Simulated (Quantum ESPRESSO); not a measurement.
**CaH2O2 (Portlandite) in Quantum ESPRESSO: the effect of functional**

The system is CaH2O2 (Portlandite).

```xyz
5
Lattice="3.5890 0.0000 0.0000 -1.7945 3.1082 0.0000 0.0000 0.0000 4.9110" Properties=species:S:1:pos:R:3 pbc="T T T"
Ca    0.0000    0.0000    0.0000
O     1.7945    1.0361    1.1497
O     0.0000    2.0721    3.7613
H     1.7945    1.0361    2.1044
H     0.0000    2.0721    2.8066
```

Alike in all runs:

- Program: Quantum ESPRESSO 7.5
- Task: dielectric tensor
- Cutoff: 612 eV
- Density cutoff: 4898 eV
- k mesh: 6 × 6 × 4, shifted
- Occupations: fermi-dirac, width 0.05 eV
- Spin: no spin polarisation

**Question.** One run gave: pressure 2.7 GPa; largest force 1.74 eV/Å; dielectric constant 2.68 mean. Which functional did it use?
A. AM05
B. WC
C. PBEsol
D. BLYP
E. LDA

**Answer.** A.

```csv
functional,potentials or basis,pressure (GPa),largest force (eV/Å),dielectric constant (mean)
LDA,GBRV 1.5 LDA,-1.4,1.98,2.72
PBEsol,GBRV 1.5 PBEsol,1.4,1.72,2.70
WC,GBRV 1.5 PBE,1.5,1.71,2.70
BLYP,GBRV 1.5 PBE,5.7,1.45,2.62
AM05,GBRV 1.5 PBE,2.7,1.74,2.68
```

Caveats: the potentials were made for another functional, which shifts forces and pressure (some runs); forces of over 1 eV/Å show positions far from the minimum, so gaps and moduli don't describe the material at rest (some runs); the cell is more than 3 GPa from zero pressure, which shifts response properties (some runs).

Time and hardware: 5 timed runs behind this (inputs of 5 atoms) needed 5.1 to 6.1 min of wall time each (median 5.9 min), on one thread of Intel Xeon at 2.5 GHz (Skylake/Cascade Lake). The hosts were shared, so the times are rough.
